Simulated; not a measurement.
InTe

The computed numbers are results of PBE, scalar-relativistic (no spin polarisation) in a plane-wave PAW code at 420 eV, 10×10×10 k-mesh, Gaussian smearing of 0.05 eV. The datasets are the program's generated set soft_2.

```
In Te
1.0
     0.00000    3.14139    3.14139
     3.14139    0.00000    3.14139
     3.14139    3.14139    0.00000
In Te
1 1
Direct
  0.00000 0.00000 0.00000
  0.50000 0.50000 0.50000
```

The chain of runs began from a cell as deposited in COD, expanded in volume.

The run above is the reference. The same cell was run again with other input settings; several of them aren't fit for production, so the rows show the settings' effect and aren't properties of the material.

| keys changed | outcome | ΔE (meV/atom) | P (GPa) | gap on the mesh (eV) | cell moment (μB) | largest force component (eV/Å) | SCF iterations | rough core-seconds | new warnings |
| --- | --- | --- | --- | --- | --- | --- | --- | --- | --- |
| none (reference) | converged | 0.0 | 0.0 | metal | – | 0.000 | – | – | – |
| hamiltonian.pseudopotentials: {"kind": "paw", "source": "jth"}; scf.n_extra_bands: 8 | converged | – | 0.0 | metal | – | 0.000 | 7 | 2 | cutoff below recommended; radial quadrature taken |
| scf.occupations.method: "gaussian" → "fermi_dirac"; scf.occupations.width: 0.05 → 0.01 | converged | 0.1 | 0.0 | metal | – | 0.000 | 7 | 4 | – |
| scf.algorithm: "direct_min" | converged | 0.0 | 0.0 | metal | – | 0.000 | 4 | 6 | – |

These changes also left energy (to 0.1 meV/atom), pressure, gap, moment and forces as in the reference: scf.n_extra_bands: 16 | crystal.symmetry: {"detect": false} | scf.algorithm: "density_mixing".

ΔE is the energy with the smearing extrapolated to zero. It is left out where the change alters the Hamiltonian or the spin treatment. The varied runs start from atomic densities (corrected by the program's trained start where that serves), with the default search for lower states unless a row changes it.

(1) What happens with these changes: scf.occupations.width: 0.05 → null; scf.occupations.method: "gaussian" → "tetrahedron"; basis.ecutrho_ratio: 4 → 8?

(2) What happens with these changes: hamiltonian.xc: "pbe" → "lda"; scf.eigensolver.kind: "davidson"; basis.precision: "f64"?

Answers:

(1) outcome converged, ΔE (meV/atom) 2.1, P (GPa) 0.1, gap on the mesh (eV) metal, largest force component (eV/Å) 0.000, SCF iterations 7, rough core-seconds 3, new warnings band table not solved further; tetrahedron derivatives may miss energy slope.

(2) outcome converged, P (GPa) -3.8, gap on the mesh (eV) metal, largest force component (eV/Å) 0.000, SCF iterations 6, rough core-seconds 2.8.

Changing scf.algorithm only steers the path to self-consistency, so the energy stays within 0.5 meV/atom.

Other pseudopotential files need their own cutoff; where it is too low, pressure and moments show the cutoff and not the files.

1 further run (cut off, refused for memory, with changed atoms or starts, or in doubt) is left out.

Of the reference: For elements this heavy, spin–orbit coupling would shift levels and gaps; it isn't included here. The cell is a metal with an odd number of electrons, and spin polarisation wasn't tried. The relaxed cell is 6 % larger in volume than the cell of this structure in the Crystallography Open Database (29.22 Å³/atom, 1965).
